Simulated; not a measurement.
Crystal: LaS.

```
La S
1.0
     0.00000    2.92700    2.92700
     2.92700    0.00000    2.92700
     2.92700    2.92700    0.00000
La S
1 1
Direct
  0.00000 0.00000 0.00000
  0.50000 0.50000 0.50000
```

Program: an electronic-structure code. Alike in all runs: cell as given; cutoff (eV) 168; basis error allowed 0.001 eV/atom.

Question: Order these runs on this cell by their pressure, lowest first.
A. level PBEsol+U; potentials or basis all-electron LAPW, scalar-relativistic; spin off; U La f U = 6 eV; k mesh 8 × 8 × 8; smearing fermi-dirac 0.05 eV
B. level PBE; potentials or basis all-electron LAPW, scalar-relativistic; spin off; k mesh 8 × 8 × 8; smearing gaussian 0.025 eV
C. level PBEsol; potentials or basis all-electron LAPW, scalar-relativistic; spin off; k mesh 8 × 8 × 8; smearing fermi-dirac 0.05 eV
D. level LDA; potentials or basis all-electron LAPW, relativistic spinors; spin SOC, no magnetisation; k mesh 6 × 6 × 6; smearing fermi-dirac 0.05 eV

Answer: D (-3.9 GPa), C (-2.0 GPa), A (-0.4 GPa), B (1.3 GPa).

Caveats: U is the effective U less J, on atomic orbitals that reach past the spheres (some runs); U without spin polarisation on a metal has little footing (some runs); the k mesh is thin for a metal, which can move the energy by tens of meV per atom (some runs).

Time and hardware: 4 timed runs behind this (inputs of 2 atoms) needed 3.6 to 31 s of wall time each, on 2 threads of Arm Neoverse V1. Of these: PBE single point, 3.6 s; PBEsol band structure, 5.8 s; LDA band structure with spin-orbit coupling, 31 s. Each time covers all that its run computed. The hosts were shared with other jobs. The program was a development build.
